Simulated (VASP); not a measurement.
# Si2N2O (Cmc2_1) in VASP: Born charges and dielectric tensor with LDA

Aim: the Born charges and dielectric tensor of Si2N2O with LDA.

Everything below comes from runs of VASP 6.6.1. Logs are shortened: lines on timing, memory, paths and dates and some standing lists are left out, and cuts for length are marked.

### 1 The structure

Symmetry: Cmc2_1, No. 36, orthorhombic system. Conventional cell: a = 8.867 Å, b = 5.487 Å, c = 4.835 Å, α = 90.00°, β = 90.00°, γ = 90.00°. Si (site symmetry 1) has 1 O at 1.62 Å and 3 N at 1.71 to 1.72 Å as nearest neighbours. N (site symmetry 1) is surrounded by 3 Si at 1.71 to 1.72 Å. O (site symmetry m) is surrounded by 2 Si at 1.62 Å.

The cell comes from a database or a generator and needn't be the stable form of this composition.

### 2 Born charges and dielectric tensor, LDA

The input, INCAR:

```
SYSTEM = Si2N2O
PREC = Accurate
ENCUT = 600
EDIFF = 1E-8
ISMEAR = 0
SIGMA = 0.02
LREAL = .False.
LASPH = .True.
NELM = 60
ALGO = Normal
ISIF = 2
LWAVE = .False.
LCHARG = .False.
LEPSILON = .True.
IBRION = 8
NSW = 1
```

The input, KPOINTS:

```
Automatic mesh
0
Gamma
  4 4 4
  0 0 0
```

The input, POSCAR:

```
Si2N2O
1.0
    4.4334200000     -2.7435300000      0.0000000000
    4.4334200000      2.7435300000      0.0000000000
    0.0000000000      0.0000000000      4.8352400000
Si N O
4 4 2
Direct
    0.0264300000      0.3274900000      0.2709600000
    0.9735700000      0.6725100000      0.7709600000
    0.3274900000      0.0264300000      0.7709600000
    0.6725100000      0.9735700000      0.2709600000
    0.0950700000      0.3427100000      0.6158200000
    0.9049300000      0.6572900000      0.1158200000
    0.3427100000      0.0950700000      0.1158200000
    0.6572900000      0.9049300000      0.6158200000
    0.7908800000      0.2091200000      0.2191700000
    0.2091200000      0.7908800000      0.7191700000
```

Potentials or basis: VASP PAW LDA potentials, release 64 (Si, N, O).

Started as:

```console
$ cat potpaw_LDA.64/Si/POTCAR potpaw_LDA.64/N/POTCAR potpaw_LDA.64/O/POTCAR > POTCAR
$ mpirun -np 1 vasp_std > vasp.out
```

OUTCAR:

```text
SYSTEM = Si2N2O
   PREC = Accurate
   ENCUT = 600
   EDIFF = 1E-8
   ISMEAR = 0
   LREAL = .False.
   LASPH = .True.
   NELM = 60
   ISIF = 2
   LEPSILON = .True.
   IBRION = 8
   NSW = 1

 ion  position               nearest neighbor table
   1  0.026  0.327  0.271-   9 1.62   5 1.71   6 1.72   7 1.72   3 2.93   3 2.93   2 2.95   2 2.95
                             4 3.03   4 3.03   4 3.14
   2  0.974  0.673  0.771-  10 1.62   6 1.71   5 1.72   8 1.72   4 2.93   4 2.93   1 2.95   1 2.95
                             3 3.03   3 3.03   3 3.14
   3  0.327  0.026  0.771-  10 1.62   7 1.71   8 1.72   5 1.72   1 2.93   1 2.93   4 2.95   4 2.95
                             2 3.03   2 3.03   2 3.14
   4  0.673  0.974  0.271-   9 1.62   8 1.71   7 1.72   6 1.72   2 2.93   2 2.93   3 2.95   3 2.95
                             1 3.03   1 3.03   1 3.14
   5  0.095  0.343  0.616-   1 1.71   2 1.72   3 1.72
   6  0.905  0.657  0.116-   2 1.71   1 1.72   4 1.72
   7  0.343  0.095  0.116-   3 1.71   4 1.72   1 1.72
   8  0.657  0.905  0.616-   4 1.71   3 1.72   2 1.72
   9  0.791  0.209  0.219-   1 1.62   4 1.62
  10  0.209  0.791  0.719-   2 1.62   3 1.62

  LATTYP: Found a base centered orthorhombic cell.
[... 1083 lines left out ...]
  3X    -1.073035    0.401987   -0.477040    8.493539   -1.575309    0.217600  -40.248593   -0.473024   -1.955268    1.710644   -1.484309   -0.708438    2.521528    2.890564   -1.448245   -1.318248    0.556596    1.038956    4.017394   -0.257135    3.376677    5.175316   -4.619879   -3.722743   -0.233795    0.170301    0.424644   20.955251    4.390206    3.253857
  3Y    -0.412849    1.732047   -2.222694    1.565508    7.394670    0.301932   -0.467757  -35.527980   -1.183512   -1.478129   -1.171936    2.080258    2.455748   12.315335   -4.622815   -0.412953   -1.877812    0.460127   -0.161660    4.565473    1.174625   -6.193216   10.345138    3.797020    1.550583    0.001187   -0.238089    3.554726    2.223877    0.453149
  3Z    -0.469773    2.226435    6.532864   -0.211105    0.303878   -3.051476   -1.964322   -1.187445  -37.497420    0.699297   -2.086886    6.255172   -1.160734   -5.854272    5.044440   -0.474543   -0.003156    0.465691    3.340537    1.198367   15.242837   -3.627711    5.219925    5.123246   -0.297129   -0.161437   -1.246907    4.165483    0.344590    3.131554
  4X     8.493539   -1.575309   -0.217600   -1.073035    0.401987    0.477040    1.710644   -1.484309    0.708438  -40.248593   -0.473024    1.955268   -1.318248    0.556596   -1.038956    2.521528    2.890564    1.448245    5.175316   -4.619879    3.722743    4.017394   -0.257135   -3.376677   20.955251    4.390206   -3.253857   -0.233795    0.170301   -0.424644
  4Y     1.565508    7.394670   -0.301932   -0.412849    1.732047    2.222694   -1.478129   -1.171936   -2.080258   -0.467757  -35.527980    1.183512   -0.412953   -1.877812   -0.460127    2.455748   12.315335    4.622815   -6.193216   10.345138   -3.797020   -0.161660    4.565473   -1.174625    3.554726    2.223877   -0.453149    1.550583    0.001187    0.238089
  4Z     0.211105   -0.303878   -3.051476    0.469773   -2.226435    6.532864   -0.699297    2.086886    6.255172    1.964322    1.187445  -37.497420    0.474543    0.003156    0.465691    1.160734    5.854272    5.044440    3.627711   -5.219925    5.123246   -3.340537   -1.198367   15.242837   -4.165483   -0.344590    3.131554    0.297129    0.161437   -1.246907
  5X     4.008339    0.165758    3.330941    5.165726    6.198793    3.637754    2.532005    2.455552   -1.150742   -1.307387   -0.413011    0.464626  -16.281339  -11.914414   -7.917609   -0.113829    0.720754   -0.521037   -0.565104    0.051527    0.655445   -0.117124   -0.097993    0.009559    1.768665   -0.137032    1.432384    4.910048    2.970067    0.058677
  5Y     0.249484    4.577302   -1.189888    4.613722   10.359873    5.214115    2.900134   12.315498   -5.863776    0.564309   -1.874988    0.014053  -11.913908  -34.672474    2.735864    0.717995    0.788245   -0.877720   -0.050641    1.124413    0.927103    0.098128    6.461836   -0.354176   -0.484897   -0.454200   -0.316755    3.305674    1.374496   -0.288819
  5Z     3.355787   -1.174231   15.210731    3.702960    3.796922    5.157052   -1.429028   -4.621884    5.078289   -1.018899   -0.460780    0.430914   -7.906291    2.738335  -35.382194    0.532714    0.880981    3.776918    0.643267   -0.926453    5.060451   -0.023155   -0.350992   -0.144878    1.562687    0.039411    1.309702    0.579958    0.078693   -0.496987
  6X     5.165726    6.198793   -3.637754    4.008339    0.165758   -3.330941   -1.307387   -0.413011   -0.464626    2.532005    2.455552    1.150742   -0.113829    0.720754    0.521037  -16.281339  -11.914414    7.917609   -0.117124   -0.097993   -0.009559   -0.565104    0.051527   -0.655445    4.910048    2.970067   -0.058677    1.768665   -0.137032   -1.432384
  6Y     4.613722   10.359873   -5.214115    0.249484    4.577302    1.189888    0.564309   -1.874988   -0.014053    2.900134   12.315498    5.863776    0.717995    0.788245    0.877720  -11.913908  -34.672474   -2.735864    0.098128    6.461836    0.354176   -0.050641    1.124413   -0.927103    3.305674    1.374496    0.288819   -0.484897   -0.454200    0.316755
  6Z    -3.702960   -3.796922    5.157052   -3.355787    1.174231   15.210731    1.018899    0.460780    0.430914    1.429028    4.621884    5.078289   -0.532714   -0.880981    3.776918    7.906291   -2.738335  -35.382194    0.023155    0.350992   -0.144878   -0.643267    0.926453    5.060451   -0.579958   -0.078693   -0.496987   -1.562687   -0.039411    1.309702
  7X     2.532005   -2.455552   -1.150742   -1.307387    0.413011    0.464626    4.008339   -0.165758    3.330941    5.165726   -6.198793    3.637754   -0.565104   -0.051527    0.655445   -0.117124    0.097993    0.009559  -16.281339   11.914414   -7.917609   -0.113829   -0.720754   -0.521037    4.910048   -2.970067    0.058677    1.768665    0.137032    1.432384
  7Y    -2.900134   12.315498    5.863776   -0.564309   -1.874988   -0.014053   -0.249484    4.577302    1.189888   -4.613722   10.359873   -5.214115    0.050641    1.124413   -0.927103   -0.098128    6.461836    0.354176   11.913908  -34.672474   -2.735864   -0.717995    0.788245    0.877720   -3.305674    1.374496    0.288819    0.484897   -0.454200    0.316755
  7Z    -1.429028    4.621884    5.078289   -1.018899    0.460780    0.430914    3.355787    1.174231   15.210731    3.702960   -3.796922    5.157052    0.643267    0.926453    5.060451   -0.023155    0.350992   -0.144878   -7.906291   -2.738335  -35.382194    0.532714   -0.880981    3.776918    0.579958   -0.078693   -0.496987    1.562687   -0.039411    1.309702
  8X    -1.307387    0.413011   -0.464626    2.532005   -2.455552    1.150742    5.165726   -6.198793   -3.637754    4.008339   -0.165758   -3.330941   -0.117124    0.097993   -0.009559   -0.565104   -0.051527   -0.655445   -0.113829   -0.720754    0.521037  -16.281339   11.914414    7.917609    1.768665    0.137032   -1.432384    4.910048   -2.970067   -0.058677
  8Y    -0.564309   -1.874988    0.014053   -2.900134   12.315498   -5.863776   -4.613722   10.359873    5.214115   -0.249484    4.577302   -1.189888   -0.098128    6.461836   -0.354176    0.050641    1.124413    0.927103   -0.717995    0.788245   -0.877720   11.913908  -34.672474    2.735864    0.484897   -0.454200   -0.316755   -3.305674    1.374496   -0.288819
  8Z     1.018899   -0.460780    0.430914    1.429028   -4.621884    5.078289   -3.702960    3.796922    5.157052   -3.355787   -1.174231   15.210731    0.023155   -0.350992   -0.144878   -0.643267   -0.926453    5.060451   -0.532714    0.880981    3.776918    7.906291    2.738335  -35.382194   -1.562687    0.039411    1.309702   -0.579958    0.078693   -0.496987
  9X    20.953590   -3.550895    4.166080   -0.239825   -1.555972    0.298952   -0.239825    1.555972   -0.298952   20.953590    3.550895   -4.166080    1.765493   -0.483694    1.561123    4.907662    3.306560   -0.579740    4.907662   -3.306560    0.579740    1.765493    0.483694   -1.561123  -55.238059    0.000000    0.000000    0.464219    0.000000    0.000000
  9Y    -4.359904    2.208834   -0.361426   -0.136466   -0.012446   -0.148691    0.136466   -0.012446   -0.148691    4.359904    2.208834   -0.361426   -0.130452   -0.439123    0.042197    2.976907    1.389509   -0.082439   -2.976907    1.389509   -0.082439    0.130452   -0.439123    0.042197    0.000000   -6.503121    1.268606    0.000000    0.209574   -0.167890
  9Z     3.231580   -0.439345    3.135427   -0.448311   -0.225603   -1.253255    0.448311   -0.225603   -1.253255   -3.231580   -0.439345    3.135427    1.424454   -0.326288    1.304569   -0.064828    0.279340   -0.493375    0.064828    0.279340   -0.493375   -1.424454   -0.326288    1.304569    0.000000    1.261301   -5.920378    0.000000    0.162491    0.533647
 10X    -0.239825   -1.555972   -0.298952   20.953590   -3.550895   -4.166080   20.953590    3.550895    4.166080   -0.239825    1.555972    0.298952    4.907662    3.306560    0.579740    1.765493   -0.483694   -1.561123    1.765493    0.483694    1.561123    4.907662   -3.306560   -0.579740    0.464219    0.000000    0.000000  -55.238059    0.000000    0.000000
 10Y    -0.136466   -0.012446    0.148691   -4.359904    2.208834    0.361426    4.359904    2.208834    0.361426    0.136466   -0.012446    0.148691    2.976907    1.389509    0.082439   -0.130452   -0.439123   -0.042197    0.130452   -0.439123   -0.042197   -2.976907    1.389509    0.082439    0.000000    0.209574    0.167890    0.000000   -6.503121   -1.268606
 10Z     0.448311    0.225603   -1.253255   -3.231580    0.439345    3.135427    3.231580    0.439345    3.135427   -0.448311    0.225603   -1.253255    0.064828   -0.279340   -0.493375   -1.424454    0.326288    1.304569    1.424454    0.326288    1.304569   -0.064828   -0.279340   -0.493375    0.000000   -0.162491    0.533647    0.000000   -1.261301   -5.920378

 Eigenvectors and eigenvalues of the dynamical matrix
   1 f  =   32.412397 THz   203.653097 2PiTHz 1081.161191 cm-1   134.046843 meV
   2 f  =   32.371846 THz   203.398305 2PiTHz 1079.808540 cm-1   133.879136 meV
   3 f  =   29.641846 THz   186.245210 2PiTHz  988.745549 cm-1   122.588769 meV
   4 f  =   29.631259 THz   186.178689 2PiTHz  988.392399 cm-1   122.544984 meV
   5 f  =   29.497863 THz   185.340542 2PiTHz  983.942814 cm-1   121.993306 meV
   6 f  =   28.520708 THz   179.200894 2PiTHz  951.348417 cm-1   117.952118 meV
[... 19 lines left out ...]
  26 f  =    6.241678 THz    39.217618 2PiTHz  208.199958 cm-1    25.813493 meV
  27 f  =    5.284292 THz    33.202183 2PiTHz  176.264994 cm-1    21.854064 meV
  28 f/i=    0.001483 THz     0.009319 2PiTHz    0.049472 cm-1     0.006134 meV
  29 f/i=    0.003867 THz     0.024297 2PiTHz    0.128989 cm-1     0.015993 meV
  30 f/i=    0.004888 THz     0.030714 2PiTHz    0.163053 cm-1     0.020216 meV

 MACROSCOPIC STATIC DIELECTRIC TENSOR IONIC CONTRIBUTION
 ------------------------------------------------------
           2.371817     0.000000     0.000000
           0.000000     2.905924     0.000000
           0.000000     0.000000     3.163435
 ------------------------------------------------------

 ELASTIC MODULI CONTR FROM IONIC RELAXATION (kBar)
 Direction    XX          YY          ZZ          XY          YZ          ZX
 --------------------------------------------------------------------------------
 XX       -2417.6766   -188.1469    -23.5751     -0.0000     -0.0000     -0.0000
 YY        -188.1469  -2210.5392   -564.2016     -0.0000     -0.0000      0.0000
 ZZ         -23.5751   -564.2016  -2007.3415     -0.0000     -0.0000      0.0000
 XY          -0.0000     -0.0000     -0.0000   -628.4094      0.0000      0.0000
 YZ          -0.0000     -0.0000     -0.0000      0.0000   -395.5528      0.0000
 ZX          -0.0000      0.0000      0.0000      0.0000     -0.0000   -382.3250
 --------------------------------------------------------------------------------

 PIEZOELECTRIC TENSOR IONIC CONTR  for field in x, y, z        (C/m^2)
          XX          YY          ZZ          XY          YZ          ZX
  --------------------------------------------------------------------------------
  x     0.00000     0.00000     0.00000     0.00000     0.00000    -0.36727
  y    -0.00000    -0.00000    -0.00000     0.00000    -0.59600     0.00000
  z    -0.36940    -0.55565     0.80615     0.00000    -0.00000    -0.00000
```

Run time: 42 min. Hardware: 1 thread of Intel Xeon Platinum 8559C (Emerald Rapids), shared host; peak memory 0.57 GiB.

What came out:

| Quantity | Value |
| --- | --- |
| Band gap on the k mesh | 4.99 eV, direct |
| Electronic dielectric tensor (diagonal) | 3.15, 3.40, 3.54 |
| Born charges (mean of the diagonal) | Si +3.31; N -2.33; O -1.98 e |
| Highest phonon frequency at Γ, LO-TO splitting left out | 1081 cm⁻¹ |

Levels at points of the mesh, in eV from the valence-band top:
| k point | band 21 | band 22 | band 23 | band 24 | band 25 | band 26 | band 27 | band 28 |
| --- | --- | --- | --- | --- | --- | --- | --- | --- |
| (0.00, 0.00, 0.00) | -1.74 | -1.10 | -0.85 | 0.00 | 4.99 | 6.34 | 6.43 | 7.16 |
| (0.50, 0.00, 0.00) | -1.89 | -1.34 | -0.74 | -0.44 | 6.71 | 6.75 | 6.94 | 7.02 |
| (0.50, 0.50, 0.00) | -2.27 | -1.01 | -0.50 | -0.27 | 6.31 | 6.52 | 7.07 | 7.36 |
| (0.00, 0.00, 0.50) | -1.51 | -1.51 | -0.22 | -0.22 | 5.78 | 5.78 | 6.38 | 6.38 |
| (0.50, 0.00, 0.50) | -1.51 | -1.51 | -0.72 | -0.72 | 6.75 | 6.75 | 6.89 | 6.89 |
| (0.50, 0.50, 0.50) | -1.62 | -1.62 | -0.66 | -0.66 | 6.03 | 6.03 | 6.91 | 6.91 |

Phonon frequencies in cm⁻¹ (negative: imaginary):
| q point | frequencies |
| --- | --- |
| (0.000, 0.000, 0.000) | 0 0 0 176 208 241 268 311 357 394 420 421 442 476 502 617 646 673 721 727 895 903 917 930 951 984 988 989 1080 1081 |

Electronic dielectric tensor:
```
3.15 0.00 0.00
0.00 3.40 0.00
0.00 0.00 3.54
```

Born effective charge tensors (e):
atom 1, Si
```
 3.28  0.02  0.03
 0.37  3.27 -0.02
-0.11  0.00  3.40
```
atom 2, Si
```
 3.28  0.02 -0.03
 0.37  3.27  0.02
 0.11  0.00  3.40
```
atom 3, Si
```
 3.28 -0.02  0.03
-0.37  3.27  0.02
-0.11  0.00  3.40
```
atom 4, Si
```
 3.28 -0.02 -0.03
-0.37  3.27 -0.02
 0.11  0.00  3.40
```
atom 5, N
```
-1.56 -0.49 -0.30
-0.52 -2.66  0.09
-0.23  0.13 -2.76
```
atom 6, N
```
-1.56 -0.49  0.30
-0.52 -2.66 -0.09
 0.23 -0.13 -2.76
```
atom 7, N
```
-1.56  0.49 -0.30
 0.52 -2.66 -0.09
-0.23 -0.13 -2.76
```
atom 8, N
```
-1.56  0.49  0.30
 0.52 -2.66  0.09
 0.23  0.13 -2.76
```
atom 9, O
```
-3.43  0.00  0.00
 0.00 -1.22  0.03
 0.00 -0.02 -1.28
```
atom 10, O
```
-3.43  0.00  0.00
 0.00 -1.22 -0.03
 0.00  0.02 -1.28
```
